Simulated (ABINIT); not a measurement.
A run of ABINIT 10.8.3 (patched build) is set up as follows.

run.abi

```
# Datasets: one volume each
ndtset 7
getwfk -1
scalecart1 3*0.9795861087
scalecart2 3*0.9864848297
scalecart3 3*0.9932883884
scalecart4 3*1.0000000000
scalecart5 3*1.0066227096
scalecart6 3*1.0131594038
scalecart7 3*1.0196128224

# Pseudopotentials
pp_dirpath "./"
pseudos "Ta.GGA_PBE-JTH.xml, C.GGA_PBE-JTH.xml"

# Structure
acell 3*1.0 Angstrom
rprim
     0.0000000000     2.2230000000     2.2230000000
     2.2230000000     0.0000000000     2.2230000000
     2.2230000000     2.2230000000     0.0000000000
ntypat 2
znucl 73 6
natom 2
typat 1 2
xred
     0.0000000000     0.0000000000     0.0000000000
     0.5000000000     0.5000000000     0.5000000000

# Plane-wave basis
ecut 20.0
pawecutdg 40.0

# k points
kptopt 1
ngkpt 10 10 10
nshiftk 1
shiftk 0.0 0.0 0.0

# Exchange and correlation
ixc 11

# Bands and occupations
nband 13
occopt 3
tsmear 0.05 eV

# SCF cycle
nstep 100
tolvrs 1.0e-9

# Output
iomode 3
prtwf 1
prtden 0
prteig 0
prtebands 0
```

Potentials or basis: JTH PAW PBE v2.0.

Command:

```sh
$ abinit run.abi > log 2>&1
```

Problem. Estimate the equilibrium volume.

Solution. 11.21 Å³/atom.

Problem. Predict the bulk modulus.

Solution. 323 GPa.

Problem. Predict the pressure derivative of the bulk modulus.

Solution. 4.4.

Energy against volume, from the lowest point:
| volume (Å³/atom) | energy (meV/atom) |
| --- | --- |
| 10.326 | 81.24 |
| 10.546 | 44.16 |
| 10.766 | 19.03 |
| 10.985 | 4.67 |
| 11.205 | 0.00 |
| 11.425 | 3.90 |
| 11.645 | 15.80 |

Caveat: pressures at fixed basis lie under the slope of the energies. PBE usually gives volumes a little too large and moduli too small.

Cost: the PBE equation of state behind this (2 atoms in its input) needed 74 s on one thread of Arm Neoverse V1. The host was shared with other jobs, which can slow a run.
